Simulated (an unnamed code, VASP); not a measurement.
## BaO in VASP and in the unnamed code

```
CELL_PARAMETERS angstrom
3.76702 0.00000 0.00000
-1.88351 3.26234 0.00000
0.00000 0.00000 6.56427
ATOMIC_POSITIONS crystal
Ba 0.66667 0.33333 0.75000
Ba 0.33333 0.66667 0.25000
O 0.00000 0.00000 0.00000
O 0.00000 0.00000 0.50000
```

Change from the starting cell: volume scaled by 0.96.

Alike in both runs: task single point; functional PBE; k mesh 8 × 8 × 4; occupations fermi-dirac, width 0.05 eV; no spin polarisation.

|  | VASP | unnamed code |
| --- | --- | --- |
| version | VASP 6.6.1 | unnamed code |
| potentials or method | VASP PAW PBE potentials, release 64 (Ba_sv, O) | unnamed-code PAW |
| plane-wave cutoff (eV) | 520 | 420 |
| valence electrons in the cell | 32 | 32 |

|  | VASP | unnamed code | unnamed code less VASP |
| --- | --- | --- | --- |
| gap on the k mesh at the Fermi level (eV) | 2.39 | 2.54 | +0.150 |
| least direct gap on the mesh (eV) | 2.43 | 2.55 | +0.116 |
| pressure (GPa) | 4.6 | 2.6 | -1.98 |
| largest component of the traceless stress (GPa) | 0.11 | 0.18 | +0.063 |

Caveats: spin-orbit coupling is left out, which moves the levels of the heavy elements. A k mesh can miss the band edges.

How long it took:

|  | VASP | unnamed code |
| --- | --- | --- |
| wall time | not given | 2.8 s |
| run on | 1 core | 2 threads |
| processor | AMD EPYC 7R43 (Zen 3) | Intel Xeon at 2.7 GHz |
| launch command | `mpirun -np 1 vasp_std > vasp.out` | `dft run input.yaml --threads 2 --pin off --max-ram 5120MiB --backend cpu --events-out ev --progress --plain --runs-dir out` |

Each time is that of a single run on a shared host, so it is rough. A time includes anything else that the run computed. The unnamed code was a development build. These times show the scale of the cost.
